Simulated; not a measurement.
Crystal: LaBi.

```
Bi La
1.0
     0.00000    3.28250    3.28250
     3.28250    0.00000    3.28250
     3.28250    3.28250    0.00000
Bi La
1 1
Direct
  0.50000 0.50000 0.50000
  0.00000 0.00000 0.00000
```

Base run:

```yaml
Program: an electronic-structure code
Functional: PBE
Potentials_or_basis: all-electron LAPW, scalar-relativistic
Cutoff: 164 eV (chosen from the basis error)
Basis_error_allowed: 0.001 eV/atom
k_mesh: 7 × 7 × 7
Occupations: gaussian, width 0.016 eV
Spin: no spin polarisation
```

Its results: pressure 2.3 GPa.

Q: The run is repeated on the same cell with these changes: functional from PBE to PBEsol; occupations from gaussian, width 0.016 eV to fermi-dirac, width 0.05 eV. What comes out?

A: Pressure -0.1 GPa.

Time and hardware: of two timed runs behind this (inputs of 2 atoms), the shorter took 4.6 s of wall time and the longer 7.8 s, on 2 threads of Arm Neoverse V1. The hosts were shared, so the times are rough. The program was a development build.
